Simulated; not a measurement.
A first try at an optical spectrum of BN, space group Pnma, using the program's Python interface.

`optics.py`:
```python
# -*- coding: utf-8 -*-
import dft as az
import numpy as np

xtal = (
    az.Lattice.of((4.880089, 0.0, 0.0), (0.0, 2.591464, 0.0), (0.0, 0.0, 4.292049))
    .atom('B', (0.659587, 0.75, 0.092904))
    .atom('B', (0.840413, 0.25, 0.592904))
    .atom('B', (0.159587, 0.75, 0.407096))
    .atom('B', (0.340413, 0.25, 0.907096))
    .atom('N', (0.82113, 0.75, 0.393514))
    .atom('N', (0.17887, 0.25, 0.606486))
    .atom('N', (0.67887, 0.25, 0.893514))
    .atom('N', (0.32113, 0.75, 0.106486))
)

job = (
    xtal.calculation()
    .functional(az.Functional.PBESOL)
    .basis(40)
    .kpoints(spacing=0.44)
    .occupations('fixed')
    .scf(max_iterations=55)
    .optics(energy_step=0.05, nscf_kmesh=(5, 9, 5), broadening_width=0.05, scissors=1.0, spectra_wanted_up_to=8)
)
done = job.run(threads=1)
spectra = done.optics()
energy, filling = np.asarray(spectra.photon_energy_ev), spectra.band_filling
gapped = filling.kind == 'insulating'
eps1 = np.asarray(filling.eps1 if gapped else filling.eps1_interband)[:3].mean(axis=0)
eps2 = np.asarray(filling.eps2 if gapped else filling.eps2_interband)[:3].mean(axis=0)
print('filling:', filling.kind, '- valid up to', round(spectra.valid_up_to_ev, 2), 'eV,', spectra.n_bands, 'bands')
top = min(8, spectra.valid_up_to_ev)
print('E (eV)    eps1      eps2')
for e in np.arange(0.5, top + 0.01, 0.5):
    print(f'{e:5.1f} {np.interp(e, energy, eps1):9.3f} {np.interp(e, energy, eps2):9.3f}')
if gapped:
    print('eps_inf, bands beyond those summed included:', np.round(filling.eps_inf[:3], 3))
print('f-sum electrons:', np.round(filling.get('f_sum_n_eff'), 3))
```

Running `python optics.py` prints:
```text
DeckWarning: basis.ecutwfc = 40 eV is below the records' recommended 420 eV, and the density's cutoff is lower with it unless basis.ecutrho_ratio is high enough to keep the records' density cutoff: compare with a run at a higher cutoff
DeckWarning: basis.ecutrho_ratio 4 (ecutrho = 160 eV, dense FFT grid 12×8×9): the grid does not resolve the core-correction charge of B (measure 1.30 e/Å^2.5), N (0.77); warned from 0.08. The energy and each atom's force then go with where the atoms sit on [...]
RunWarning: iter 1: σ=0 fill of 16 bands saw a band overlap (occupied 20.6587 eV > unoccupied 17.3509 eV) — on an unconverged iterate often a transient of an unconverged empty band; one that stands at the close is told there (band_overlap_at_count); if the [...]
RunWarning: the bands overlap at the fill by count (16 filled at each k-point of a channel): the highest filled level, 19.659387 eV at k-index 3, stands 1.4551 eV over the lowest empty one, 18.204262 eV at k-index 9, so that a fill of the lowest levels lies [...]
RunWarning: the bands of the NSCF analysis pass on 45 k-points overlap at the fill by count (16 filled at each k-point of a channel): the highest filled level, 19.448655 eV at k-index 3, stands 1.6386 eV over the lowest empty one, 17.810033 eV at k-index 32, [...]
RunWarning: output.optics: on 18 of the rows wanted, those up to 8.000 eV, the energy-loss function is not bounded in the bands left out, and is left empty along some axis. In full: what the bands over the 25 summed would add to eps1, eps2 and the energy-loss [...]
filling: insulating - valid up to 9.2 eV, 25 bands
E (eV)    eps1      eps2
  0.5    22.209     0.000
  1.0    62.230   136.335
  1.5    -7.777     6.499
  2.0     0.820     0.993
  2.5     3.929     1.166
  3.0     5.001     1.786
  3.5     4.431     2.317
  4.0     5.375     1.609
  4.5     5.894     3.253
  5.0     5.251     2.641
  5.5     5.396     2.597
  6.0     6.063     2.670
  6.5     6.275     3.947
  7.0     6.219     3.646
  7.5     7.116     4.371
  8.0     6.984     7.061
eps_inf, bands beyond those summed included: [ 9.185 17.211 29.605]
f-sum electrons: [15.919 17.338 16.895]
```
(Warnings from the package without file and line, shortened.)

No error stopped it. What is wrong with the input all the same?

The fault: a cutoff meant in rydberg is read as eV, so the basis is far too small. The change:

```diff
--- before
+++ after
@@ -19,3 +19,3 @@
     .functional(az.Functional.PBESOL)
-    .basis(40)
+    .basis(470)
     .kpoints(spacing=0.44)
```

After the fix:

Output of `python optics.py`:
```text
filling: insulating - valid up to 13.11 eV, 27 bands
E (eV)    eps1      eps2
  0.5     3.835     0.000
  1.0     3.850     0.000
  1.5     3.877     0.000
  2.0     3.915     0.000
  2.5     3.966     0.000
  3.0     4.031     0.000
  3.5     4.113     0.000
  4.0     4.214     0.000
  4.5     4.339     0.000
  5.0     4.496     0.000
  5.5     4.693     0.000
  6.0     4.950     0.000
  6.5     5.305     0.000
  7.0     5.931     0.001
  7.5     6.449     0.564
  8.0     6.996     1.207
eps_inf, bands beyond those summed included: [4.499 4.212 4.113]
f-sum electrons: [16.409 17.349 16.739]
```

Reading the output:
- The empty bands are shifted up by the scissors value typed.
- Averages over directions belong to no single polarisation, least of all in layered crystals.
- This cell is a computed structure, which may not be the phase found in nature.
- Independent-particle spectra on Kohn-Sham bands hold no excitons, and semilocal gaps are too small.
- Finished in 34 s on 1 thread of Intel(R) Xeon(R) 6975P-C (Granite Rapids), on a shared host, peak memory 0.83 GiB.

(A comment or docstring line of the script was reworded after the run, the code is as it ran; lines on the test bed's own set-up are left out of the output.)
